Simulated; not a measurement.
# Trial inputs on MnTlF₃

The reference input for the program (plane-wave DFT with PAW):

```yaml
crystal:
  lattice:
    - [2.9952884979, -2.9950937515, 0.0]
    - [2.9952884979, 2.9950937515, 0.0]
    - [-0.0018581526, 0.0, 4.2336875318]
  atoms:
    - { symbol: Mn, position: [0.4977693, 0.4977693, 0.48808947], spin: 4.0 }
    - { symbol: Tl, position: [0.99551631, 0.99551631, 0.9906768] }
    - { symbol: F, position: [0.99807634, 0.49752358, 0.48642039] }
    - { symbol: F, position: [0.50078372, 0.50078372, 0.98767386] }
    - { symbol: F, position: [0.49752358, 0.99807634, 0.48642039] }
basis:
  ecutwfc: 420
kpoints:
  mp_grid: { grid: [4, 4, 4] }
hamiltonian:
  xc: pbe
scf:
  occupations: { method: gaussian, width: 0.1 }
  lower_state_search: "off"
output:
  forces: true
  stress: true
  eigenvalues: true
  populations: true
magnetization:
  spin_polarized: true
```

Command:

```bash
dft run input.yaml --threads 1 --pin off --max-ram 1331MiB --backend cpu --events-out ev --progress --plain --runs-dir out
```

The run converges in 14 SCF iterations on 24 irreducible k-points: pressure 3.53 GPa, largest force 0.023 eV/Å, gap on the sampled k-points 1.03 eV, cell moment 5.00 μB.

Settings here are deliberately varied, not converged. Each trial's input is given as a difference from the reference's; energies are extrapolated to zero smearing where there is one, and pressure is positive in compression.

Problem. Trial 1:

```diff
 crystal:
   atoms:
-    - { symbol: Mn, position: [0.4977693, 0.4977693, 0.48808947], spin: 4.0 }
+    - { symbol: Mn, position: [0.4977693, 0.4977693, 0.48808947], spin: 4.6 }
 kpoints:
-  mp_grid: { grid: [4, 4, 4] }
+  mp_grid: { kspacing: 0.97 }
 hamiltonian:
+  dispersion: d3bj
```

What happens?

Solution. The run converges in 13 SCF iterations on 6 irreducible k-points: pressure 5.19 GPa, largest force 0.056 eV/Å, gap on the sampled k-points 1.11 eV, cell moment 5.00 μB.

Problem. Trial 2:

```diff
 crystal:
   atoms:
-    - { symbol: Mn, position: [0.4977693, 0.4977693, 0.48808947], spin: 4.0 }
+    - { symbol: Mn, position: [0.4977693, 0.4977693, 0.48808947], spin: 4.6 }
+  symmetry: { detect: true }
 kpoints:
-  mp_grid: { grid: [4, 4, 4] }
+  mp_grid: { grid: [1, 1, 1] }
```

What does the program give?

Solution. The run converges in 13 SCF iterations on 1 irreducible k-point: energy 221 meV per atom below the reference, pressure -4.36 GPa, largest force 0.072 eV/Å, gap on the sampled k-points 4.02 eV, cell moment 5.00 μB.

Problem. Trial 3:

```diff
 crystal:
   atoms:
-    - { symbol: Mn, position: [0.4977693, 0.4977693, 0.48808947], spin: 4.0 }
+    - { symbol: Mn, position: [0.4977693, 0.4977693, 0.48808947], spin: 4.6 }
 basis:
-  ecutwfc: 420
+  ecutwfc: 190
 kpoints:
-  mp_grid: { grid: [4, 4, 4] }
+  mp_grid: { grid: [1, 2, 1], shift: [0.5, 0.5, 0] }
```

What does the program give?

Solution. The run converges in 12 SCF iterations on 1 irreducible k-point: energy 12.36 eV per atom above the reference, pressure 10.74 GPa (unreliable at so low a cutoff), largest force 0.074 eV/Å (unreliable too), gap on the sampled k-points 2.23 eV, cell moment 5.00 μB. It warns that the cutoff lies under the recommended one, 420 eV for these potentials; that the forces don't sum to zero; that the mesh lowers the symmetry.

Problem. Trial 4:

```diff
 crystal:
   atoms:
-    - { symbol: Mn, position: [0.4977693, 0.4977693, 0.48808947], spin: 4.0 }
+    - { symbol: Mn, position: [0.4977693, 0.4977693, 0.48808947], spin: 4.6 }
 kpoints:
-  mp_grid: { grid: [4, 4, 4] }
+  mp_grid: { grid: [1, 1, 1], shift: [0.5, 0.5, 0.5] }
 scf:
-  occupations: { method: gaussian, width: 0.1 }
+  occupations: { method: fermi_dirac, width: 0.1 }
+  eigensolver: { kind: davidson }
+  max_iter: 98
```

How does this run end?

Solution. The run converges in 13 SCF iterations on 1 irreducible k-point: energy 165 meV per atom below the reference, pressure 1.37 GPa, largest force 0.090 eV/Å, gap on the sampled k-points 2.48 eV, cell moment 5.00 μB.

Problem. Trial 5:

```diff
 crystal:
   atoms:
-    - { symbol: Mn, position: [0.4977693, 0.4977693, 0.48808947], spin: 4.0 }
+    - { symbol: Mn, position: [0.4977693, 0.4977693, 0.48808947], spin: 4.6 }
 basis:
-  ecutwfc: 420
+  ecutwfc: high
 kpoints:
-  mp_grid: { grid: [4, 4, 4] }
+  mp_grid: { grid: [2, 2, 2] }
 scf:
-  occupations: { method: gaussian, width: 0.1 }
+  occupations: { method: gaussian, width: 0.03 }
+  mixing: { algorithm: msr1 }
+  eigensolver: { real_solve: false }
+  max_iter: 80
+  convergence: { dr2_threshold: "1e-5 eV" }
+accuracy: medium
```

What does the program give?

Solution. The program refuses the input:

```text
Error: YAML parse error: error: line 13 column 12: expected `<number> [<unit>]`, got `high`
```

Problem. Trial 6:

```diff
 crystal:
   atoms:
-    - { symbol: Mn, position: [0.4977693, 0.4977693, 0.48808947], spin: 4.0 }
+    - { symbol: Mn, position: [0.4977693, 0.4977693, 0.48808947], spin: 4.6 }
 basis:
-  ecutwfc: 420
+  ecutwfc: "37 Ry"
 kpoints:
-  mp_grid: { grid: [4, 4, 4] }
+  mp_grid: { kspacing: 0.9 }
 hamiltonian:
-  xc: pbe
+  xc: pbesol
 scf:
+  n_extra_bands: 3
```

What does the program give?

Solution. The run converges in 14 SCF iterations on 6 irreducible k-points: pressure -0.23 GPa, largest force 0.011 eV/Å, gap on the sampled k-points 0.98 eV, cell moment 5.00 μB. It warns that the bands leave little room for a larger moment.

Problem. Trial 7:

```diff
 crystal:
   atoms:
-    - { symbol: Mn, position: [0.4977693, 0.4977693, 0.48808947], spin: 4.0 }
+    - { symbol: Mn, position: [0.4977693, 0.4977693, 0.48808947], spin: 4.6 }
 kpoints:
-  mp_grid: { grid: [4, 4, 4] }
+  mp_grid: { kspacing: 0.69 }
 hamiltonian:
-  xc: pbe
+  xc: revpbe
```

What happens?

Solution. The run converges in 13 SCF iterations on 10 irreducible k-points: pressure 6.50 GPa, largest force 0.027 eV/Å, gap on the sampled k-points 2.38 eV, cell moment 5.00 μB. Forces of revPBE on these PAW sets can be off by 10 %.

Wall times with 5 atoms in the input, where recorded: PBE single point (4 runs), 2.9 to 40 s each; PBE+D3(BJ) single point, 9.3 s; PBEsol single point, 12 s; revPBE single point, 19 s. They ran on one thread (processor not recorded). The times give a sense of scale, and aren't a controlled comparison. The program was a development build.
